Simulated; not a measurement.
Wanted: the native input for a run.

```
Task                : relaxation of cell and atoms
Functional          : RPBE
Potentials or basis : built-in PAW
Cutoff              : 420 eV (not typed: the program's choice for these potentials)
k mesh              : 9 × 9 × 9
Occupations         : fermi-dirac, width 0.05 eV
Spin                : no spin polarisation
```

BaP2Rh2:

```
Ba Rh P
1.0
    -1.97503    1.97503    6.39543
     1.97503   -1.97503    6.39543
     1.97503    1.97503   -6.39543
Ba Rh P
1 2 2
Direct
  0.00000 0.00000 0.00000
  0.25000 0.75000 0.50000
  0.75000 0.25000 0.50000
  0.34907 0.34907 0.00000
  0.65093 0.65093 0.00000
```

The cell is a database's computed one.

One way to write it, as run:

input.yaml

```yaml
crystal:
  lattice:
    - [-1.9750285596, 1.9750285596, 6.3954343597]
    - [1.9750285596, -1.9750285596, 6.3954343597]
    - [1.9750285596, 1.9750285596, -6.3954343597]
  atoms:
    - { symbol: Ba, position: [0.0, 0.0, 0.0] }
    - { symbol: Rh, position: [0.25, 0.75, 0.5] }
    - { symbol: Rh, position: [0.75, 0.25, 0.5] }
    - { symbol: P, position: [0.34906778, 0.34906778, 0.0] }
    - { symbol: P, position: [0.65093222, 0.65093222, 0.0] }
hamiltonian:
  xc: rpbe
  pseudopotentials: { kind: paw }
kpoints:
  mp_grid: { grid: [9, 9, 9] }
scf:
  occupations: { method: fermi_dirac, width: 0.05 }
output:
  forces: true
  stress: true
relax:
  f_tol: 0.01
  max_steps: 40
  cell: { stress_tol: 0.05 }
```

Potentials or basis: built-in PAW.

Launch:

```console
$ dft run input.yaml --threads 2 --pin off --max-ram 5632MiB --backend cpu --events-out ev --progress --plain --runs-dir out
```

Results of the run:

The relaxed volume is 20.55 Å³/atom. The relaxed cell is a = 7.024 Å, b = 7.024 Å, c = 7.024 Å, α = 146.93°, β = 146.93°, γ = 47.47° and the space group after relaxing (to 0.05 Å) is I4/mmm (No. 139). The energy gained by relaxing is 8.1 meV/atom, the ionic steps are 4 and the pressure after relaxing is 0.0 GPa.

Caveat: the plane-wave basis is chosen anew once the cell has moved, so the energies of steps on either side of that aren't comparable; the PAW data sets come from PBE, with cores solved anew for the run's functional, which leaves a small shift of forces and pressure.

Run time: 8.2 s on 2 threads of AMD EPYC 9R45 96-Core Processor (Zen 5) (shared host), peak memory 0.59 GiB.
